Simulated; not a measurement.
Field gradients against strain in RbAu

```xyz
2
Lattice="4.0980 0.0000 0.0000 0.0000 4.0980 0.0000 0.0000 0.0000 4.0980" Properties=species:S:1:pos:R:3 pbc="T T T"
Rb    2.0490    2.0490    2.0490
Au    0.0000    0.0000    0.0000
```

Atom numbers follow the list: Rb1, Au2.

The structure is an experimental refinement, used without relaxation.

Computed with an electronic-structure code, DFT, PBEsol, all-electron PAW with datasets made for the crystal, scalar-relativistic.

Numerical set-up: a Γ-centred 9×9×9 k mesh, Fermi–Dirac smearing of 0.05 eV, cutoff 240 eV (chosen by the program for this cell), no spin polarisation.

The strain is applied along the Cartesian axes of the cell as listed (the other components stay zero). Fractional coordinates are held (clamped ions).

The columns are Cartesian components of the electric field gradient at the nuclei, in 10²¹ V/m².

Spin–orbit coupling is left out, which moves gradients at and beside heavy atoms by some per cent and at worst by a factor of two.

Only quantities that a quadratic follows smoothly over the whole series are listed; rougher ones are left out.

```csv
εzz,Vzz at Rb1,Vzz at Au2
-0.0200,0.50,-1.18
0.0000,0.00,0.00
0.0100,-0.24,0.55
0.0200,-0.47,1.07
```

Q: Fit the series and give the gradient–strain slopes.

A: Least-squares fits y = p0 + p1 x + p2 x² to the rows give Vzz at Rb1: p1 = -24.3, p2 = 39; Vzz at Au2: p1 = 56.3, p2 = -140. The slopes p1 are in 10²¹ V/m² per unit strain, for clamped ions.

Q: One run, at εzz = -0.0100, is withheld. Predict its row.

A: The fits give 0.25, -0.58; the run gave 0.25, -0.57.

Time and hardware: 5 timed runs behind this (inputs of 2 atoms) took 12 s of wall time each, on one thread of Arm Neoverse V2. Launch command: `dft run input.yaml --threads 1 --pin off --max-ram 3072MiB --backend cpu --events-out ev --progress --plain --runs-dir out`. The hosts were shared, and the program was a development build.
